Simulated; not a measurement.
All numbers below come from an electronic-structure code, DFT PBE, scalar-relativistic, plane waves, PAW. All cells share a 420 eV cutoff and Γ-centred k meshes spaced at most about 0.3 Å⁻¹ (about 0.25 or finer for metals, 2π included). No spin polarisation.

Each guess is relaxed in cell and atoms at zero pressure, on a coarse mesh first where it starts far from rest and then on a converged one. The steps can't lower the symmetry of the start, but it can rise. Energies are static (0 K, no zero-point motion).

Two unrelaxed guesses for SnSe2:

A.

```yaml
crystal:
  lattice:
    - [6.18406, 0.00000, 0.00000]
    - [0.00000, 6.18406, 0.00000]
    - [0.00000, 0.00000, 5.44476]
  atoms:
    - { symbol: Sn, position: [0.00000, 0.00000, 0.00000] }
    - { symbol: Sn, position: [0.50000, 0.50000, 0.00000] }
    - { symbol: Se, position: [0.21203, 0.21203, 0.00000] }
    - { symbol: Se, position: [0.78797, 0.78797, 0.00000] }
    - { symbol: Se, position: [0.78797, 0.21203, 0.00000] }
    - { symbol: Se, position: [0.21203, 0.78797, 0.00000] }
```

B.

```yaml
crystal:
  lattice:
    - [3.97204, 0.00000, 0.00000]
    - [0.00000, 3.97204, 0.00000]
    - [0.00000, 0.00000, 6.17826]
  atoms:
    - { symbol: Sn, position: [0.00000, 0.00000, 0.00000] }
    - { symbol: Se, position: [0.00000, 0.00000, 0.67076] }
    - { symbol: Se, position: [0.00000, 0.00000, 0.32924] }
```

**Question.** Do they relax into the same structure? If not, which is lower?

**Answer.** No. B ends lower, by 297 meV/atom. A: P4/mmm at 34.7 Å³/atom → P4/mmm at 57.9 Å³/atom; B: P4/mmm at 32.5 Å³/atom → P4/mmm at 26.4 Å³/atom. Counting Se atoms around Sn (those within 1.25 times the shortest such distance or 1.15 times the sum of covalent radii), the end of A has Sn 4 and the end of B has Sn 2. End of A. Conventional cell: a = 5.266 Å, c = 6.262 Å. Around Sn lie 4 Se at 2.63 Å; around Se lie 2 Sn at 2.63 Å. End of B. Conventional cell: a = 2.892 Å, c = 9.470 Å. Sn has 4 Sn at 2.89 Å and 2 Se at 2.89 Å; Se is surrounded by 4 Se at 2.89 Å and 1 Sn at 2.89 Å.

Ends held by symmetry can be saddle points. Neither end is the lowest form computed: that has the cadmium iodide type, space group P-3m1 (No. 164), is reached from a cell as deposited in COD and lies 0.40 eV/atom below the better end. Even the lowest of the cells shown lies +0.06 eV/atom against the elements. Weakly bound directions are ill-defined at this level, which has no dispersion term (P4/mmm at 26.4 Å³/atom, P4/mmm at 57.9 Å³/atom), and this can change margins and order among such cells. Some types were kept out of the candidates beforehand, so the set may lack a known form.
